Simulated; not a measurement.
# Ga3Se (P1): convergence with k mesh

Aim: find how far k mesh must go before the results for Ga3Se settle, at PBEsol. This setting moves, with any that are tied to it; all else stays.

Everything below comes from runs of the program. Logs are shortened: lines on timing, memory, paths and dates and some standing lists are left out, and cuts for length are marked.

### 1 The cell of the first run

The typed cell holds 4 atoms: a = 4.432 Å, b = 4.432 Å, c = 4.432 Å, α = 90.00°, β = 90.00°, γ = 90.00°.

The cell comes from a database or a generator and needn't be the stable form of this composition.

The cell isn't the ideal one: atoms moved at random, drawn with an rms of 0.05 Å.

### 2 With k mesh 2 × 2 × 2

The input, input.yaml:

```yaml
crystal:
  lattice:
    - [4.432465, 0.0, 0.0]
    - [0.0, 4.432465, 0.0]
    - [0.0, 0.0, 4.432465]
  atoms:
    - { symbol: Se, position: [0.000951, 0.002357, 0.002734] }
    - { symbol: Ga, position: [0.512288, 0.491497, -0.000398] }
    - { symbol: Ga, position: [0.506379, 0.001183, 0.497006] }
    - { symbol: Ga, position: [0.005023, 0.498488, 0.490964] }
hamiltonian:
  xc: pbesol
  pseudopotentials: { kind: paw }
kpoints:
  mp_grid: { grid: [2, 2, 2] }
scf:
  occupations: { method: gaussian, width: 0.05 }
output:
  forces: true
  stress: true
  eigenvalues: true
```

Potentials or basis: built-in PAW.

Command:

```console
dft run input.yaml --threads 2 --pin off --max-ram 5632MiB --backend cpu --events-out ev --progress --plain --runs-dir out
```

What it wrote:

```text
Warning: RAYON_NUM_THREADS=2 ignored (pool sized by the plan → 2); use --threads N
Engine: dft, aarch64-unknown-linux-gnu
Pseudopotentials: kind: paw
Pseudopotential: Se, paw, valence charge 16, recommended cutoff 420 eV (normal), Se.paw
Pseudopotential: Ga, paw, valence charge 13, recommended cutoff 420 eV (normal), Ga.paw
Functional definition: PBEsol
  exchange = pbesol_x
  correlation = pbesol_c
Crystal: 4 atoms, lattice volume = 87.084 Å³
Basis set: ecut = 420 eV, 1743 PW (Γ), exchange–correlation on 60×60×60 points (8 copies of the dense FFT grid, shifted against one another)
Bands: 33, of which v1, the nominal top of the filled ones, is band 28 counted from 1 (27 counted from 0)
Symmetry: 1 space group operations
Space group: P1 (ITA 1), of the structure as read, at distance tolerance 4.4e-5 Å
k-points: 8
Non-local potential: Se, projectors of the file, l = 0: 2, l = 1: 2, l = 2: 3, l = 3: 1
Non-local potential: Ga, projectors of the file, l = 0: 2, l = 1: 2, l = 2: 3, l = 3: 1
PAW form: soft (Blöchl's): semilocal exchange-correlation on the pseudo side does not see the compensation charge
PAW frozen core: Se, regenerated for the run's functional, and the local potential with it (the file was generated under x = pbe(κ = 0.804, μ = 0.2195149727645171), c = pbe(β = 0.06672455060314922))
PAW frozen core: Ga, regenerated for the run's functional, and the local potential with it (the file was generated under x = pbe(κ = 0.804, μ = 0.2195149727645171), c = pbe(β = 0.06672455060314922))
PAW one-centre angular grid: Se, 590 points (default); XC on 64 Gauss nodes
PAW one-centre angular grid: Ga, 590 points (default); XC on 64 Gauss nodes
Initial density: superposition of atomic densities (neutral atoms: chi_scale 0, normalization atom), corrected by the library's trained network
Initial wavefunctions: pseudopotential atomic-orbital guess
[... 16 lines left out ...]
Internal energy: -16652.681348 eV  (E = F + TS)
E sigma→0 (E₀):  -16652.687351 eV
Entropy (-TS):   -0.012006 eV (-3.001 meV/atom)
Fermi energy:    8.074077 eV
--- Per-component energies (eV) ---
  E_band       = -525.938522
  E_kinetic    = 460.341058
  E_local      = -7850.858230  (includes V_loc(G=0)·N_el)
  E_nonlocal   = 673.022546
  E_hartree    = 3724.853554
  E_xc         = -310.153320
  E_vxc        = -272.618668  (∫ρ·V_xc dr)
  E_paw        = -7698.386212  (= ΣΔE_a)
  E_vpaw       = -985.531991  (= ΣTr[D̂ρ^β])
  E_aug_tail   = -0.001005  (compensation charges beyond the density's cutoff)
  E_ewald      = -5655.097124
  E_core_change = 3.597384  (= ΣΔE_core)
  E_smearing   = -0.012006  (= −TS)
  E_closure    = 0.000000  (closes the sum)
  Σ components = -16652.693354   (vs F -16652.693354, Δ=0.00e0)
--- Forces (eV/Å), atoms counted from 1 ---
  atom   1  Se    -0.25529534     0.17668693     0.24450629
  atom   2  Ga     0.12077457    -0.11218124    -0.09356136
  atom   3  Ga     0.02847487    -0.06018123    -0.02797586
  atom   4  Ga     0.10603108    -0.00432361    -0.12294709
  max |Σ_I F_I| component: 2.20e-5 eV/Å
--- Stress (GPa, compression-positive) ---
        1.523490      -0.021990       0.041647
       -0.021990       1.193641      -0.001882
        0.041647      -0.001882       1.831230
  P = ⅓ Tr σ = 1.5161 GPa (15.161 kbar)
--- Band table (eV; the first three rows and the last of 8) ---
  k-point 0: bands = ["-38.6242", "-38.6231", "-38.6208", "-38.6190", "-38.6186", "-6.6348", "-6.6075", "-6.6030", "-6.6004", "-6.5025", "-6.4944", "-6.4316", "-6.4311", "-6.4269", "-6.4233", "-6.4176", "-6.3675", "-6.3620", "-6.3598", "-6.3485", "-4.5704", "0.9963", "4.9894", "5.0009", "5.0071", "5.5972", "5.6119", "10.1658", "10.1682", "10.1702", "12.8766", "12.8799", "12.8879"]
  k-point 1: bands = ["-38.6242", "-38.6231", "-38.6207", "-38.6189", "-38.6185", "-6.5910", "-6.5514", "-6.5059", "-6.4998", "-6.4942", "-6.4892", "-6.4876", "-6.4817", "-6.4525", "-6.4414", "-6.4251", "-6.4234", "-6.4177", "-6.3869", "-6.3598", "-4.1262", "-0.0640", "3.2009", "6.0754", "6.0828", "6.2419", "7.6791", "8.1268", "8.1299", "9.7223", "12.3985", "12.7522", "12.7596"]
  k-point 2: bands = ["-38.6242", "-38.6231", "-38.6208", "-38.6190", "-38.6185", "-6.5988", "-6.5589", "-6.5081", "-6.5032", "-6.4912", "-6.4817", "-6.4763", "-6.4746", "-6.4379", "-6.4324", "-6.4299", "-6.4272", "-6.4257", "-6.3945", "-6.3674", "-4.1245", "-0.0699", "3.2074", "6.0774", "6.0829", "6.2399", "7.6616", "8.1281", "8.1371", "9.7394", "12.3957", "12.7495", "12.7555"]
  k-point 7: bands = ["-38.6242", "-38.6231", "-38.6207", "-38.6189", "-38.6185", "-6.5936", "-6.5625", "-6.5621", "-6.5606", "-6.5158", "-6.5141", "-6.5129", "-6.4536", "-6.4506", "-6.4440", "-6.4064", "-6.3978", "-6.3650", "-6.3634", "-6.3598", "-3.4905", "3.2634", "3.3192", "3.3285", "3.8836", "3.8907", "3.9336", "4.7133", "12.7186", "12.7234", "12.7267", "16.7784", "16.7811"]
```

Run time: 1.9 s. Hardware: 2 threads of Arm Neoverse N1, shared host; peak memory 0.33 GiB.

What came out:

```
Free energy            : -16652.6934 eV
Pressure               : 1.5 GPa
Largest force          : 0.395 eV/Å
Band gap on the k mesh : none (metal or under the smearing width)
```

### 3 With k mesh 3 × 3 × 3

input.yaml: that of step 2 with these lines changed.

```diff
@@ -14,3 +14,3 @@
 kpoints:
-  mp_grid: { grid: [2, 2, 2] }
+  mp_grid: { grid: [3, 3, 3] }
 scf:
```

Potentials or basis: built-in PAW.

Command:

```console
dft run input.yaml --threads 2 --pin off --max-ram 5632MiB --backend cpu --events-out ev --progress --plain --runs-dir out
```

It took 3.6 s on 2 threads of Arm Neoverse N1, shared host; peak memory 0.31 GiB.

Results:

| Quantity | Value |
| --- | --- |
| Free energy | -16653.5408 eV |
| Pressure | -3.1 GPa |
| Largest force | 0.077 eV/Å |
| Band gap on the k mesh | none (metal or under the smearing width) |

### 4 With k mesh 4 × 4 × 4

input.yaml: that of step 3 with these lines changed.

```diff
@@ -14,3 +14,3 @@
 kpoints:
-  mp_grid: { grid: [3, 3, 3] }
+  mp_grid: { grid: [4, 4, 4] }
 scf:
```

Command:

```console
dft run input.yaml --threads 2 --pin off --max-ram 5632MiB --backend cpu --events-out ev --progress --plain --runs-dir out
```

Run time: 7.4 s. Hardware: 2 threads of Arm Neoverse N1, shared host; peak memory 0.35 GiB.

Results:

| Property | Result |
| --- | --- |
| Free energy | -16653.7833 eV |
| Pressure | -3.1 GPa |
| Largest force | 0.070 eV/Å |
| Band gap on the k mesh | none (metal or under the smearing width) |

### 5 With k mesh 5 × 5 × 5

input.yaml: that of step 4 with these lines changed.

```diff
@@ -14,3 +14,3 @@
 kpoints:
-  mp_grid: { grid: [4, 4, 4] }
+  mp_grid: { grid: [5, 5, 5] }
 scf:
```

Command:

```console
dft run input.yaml --threads 2 --pin off --max-ram 5632MiB --backend cpu --events-out ev --progress --plain --runs-dir out
```

It took 15 s on 2 threads of Arm Neoverse N1, shared host; peak memory 0.4 GiB.

What came out:

```yaml
Free_energy: -16653.7572 eV
Pressure: -3.3 GPa
Largest_force: 0.078 eV/Å
Band_gap_on_the_k_mesh: none (metal or under the smearing width)
```

### 6 With k mesh 6 × 6 × 6

input.yaml: that of step 5 with these lines changed.

```diff
@@ -14,3 +14,3 @@
 kpoints:
-  mp_grid: { grid: [5, 5, 5] }
+  mp_grid: { grid: [6, 6, 6] }
 scf:
```

Potentials or basis: built-in PAW.

Command:

```console
dft run input.yaml --threads 2 --pin off --max-ram 5632MiB --backend cpu --events-out ev --progress --plain --runs-dir out
```

Run time: 26 s. Hardware: 2 threads of Arm Neoverse N1, shared host; peak memory 0.47 GiB.

Results (log left out):

| Quantity | Value |
| --- | --- |
| Free energy | -16653.8419 eV |
| Pressure | -3.6 GPa |
| Largest force | 0.070 eV/Å |
| Band gap on the k mesh | none (metal or under the smearing width) |

### 7 With k mesh 7 × 7 × 7

input.yaml: that of step 6 with these lines changed.

```diff
@@ -14,3 +14,3 @@
 kpoints:
-  mp_grid: { grid: [6, 6, 6] }
+  mp_grid: { grid: [7, 7, 7] }
 scf:
```

Command:

```console
dft run input.yaml --threads 2 --pin off --max-ram 5632MiB --backend cpu --events-out ev --progress --plain --runs-dir out
```

Run time: 41 s. Hardware: 2 threads of Arm Neoverse N1, shared host; peak memory 0.59 GiB.

The run converged. Its results:

```
Free energy            : -16653.8273 eV
Pressure               : -3.5 GPa
Largest force          : 0.079 eV/Å
Band gap on the k mesh : none (metal or under the smearing width)
```

### 8 With k mesh 8 × 8 × 8

input.yaml: that of step 7 with these lines changed.

```diff
@@ -14,3 +14,3 @@
 kpoints:
-  mp_grid: { grid: [7, 7, 7] }
+  mp_grid: { grid: [8, 8, 8] }
 scf:
```

Command:

```console
dft run input.yaml --threads 2 --pin off --max-ram 5632MiB --backend cpu --events-out ev --progress --plain --runs-dir out
```

Run time: 63 s. Hardware: 2 threads of Arm Neoverse N1, shared host; peak memory 0.73 GiB.

Results (log left out):

```yaml
Free_energy: -16653.8382 eV
Pressure: -3.6 GPa
Largest_force: 0.072 eV/Å
Band_gap_on_the_k_mesh: none (metal or under the smearing width)
```

### 9 With k mesh 10 × 10 × 10

input.yaml: that of step 8 with these lines changed.

```diff
@@ -14,3 +14,3 @@
 kpoints:
-  mp_grid: { grid: [8, 8, 8] }
+  mp_grid: { grid: [10, 10, 10] }
 scf:
```

Potentials or basis: built-in PAW.

Command:

```console
dft run input.yaml --threads 2 --pin off --max-ram 5632MiB --backend cpu --events-out ev --progress --plain --runs-dir out
```

Run time: 1.9 min. Hardware: 2 threads of Arm Neoverse N1, shared host; peak memory 1.1 GiB.

Results (log left out):

```
Free energy            : -16653.8357 eV
Pressure               : -3.6 GPa
Largest force          : 0.071 eV/Å
Band gap on the k mesh : none (metal or under the smearing width)
```

### 10 The series at a glance

| k mesh | energy less the tightest run, at zero smearing (meV/atom) | pressure (GPa) | largest force (eV/Å) | SCF cycles | CPU time (s) | peak memory (GiB) |
| --- | --- | --- | --- | --- | --- | --- |
| 2 × 2 × 2 | 286.62 | 1.52 | 0.395 | 9 | 3.5 | 0.33 |
| 3 × 3 × 3 | 74.82 | -3.08 | 0.077 | 6 | 6.8 | 0.31 |
| 4 × 4 × 4 | 13.24 | -3.12 | 0.070 | 6 | 14 | 0.35 |
| 5 × 5 × 5 | 20.30 | -3.31 | 0.078 | 8 | 30 | 0.4 |
| 6 × 6 × 6 | -1.88 | -3.62 | 0.070 | 7 | 52 | 0.47 |
| 7 × 7 × 7 | 1.82 | -3.46 | 0.079 | 7 | 81 | 0.59 |
| 8 × 8 × 8 | -0.89 | -3.55 | 0.072 | 7 | 120 | 0.73 |
| 10 × 10 × 10 | 0.00 | -3.59 | 0.071 | 7 | 230 | 1.1 |

Against the tightest run, the energy stays within 1 meV/atom from 8 × 8 × 8 on; the pressure stays within 0.1 GPa from 8 × 8 × 8 on; the largest force stays within 0.005 eV/Å from 8 × 8 × 8 on. Meshes of other sizes hit other points, so gaps and Fermi surfaces needn't settle smoothly. The tightest run that finished is the yardstick and may itself not be fully converged.

Caveats: the PAW data sets come from PBE, with cores solved anew for the run's functional, which leaves a small shift of forces and pressure.
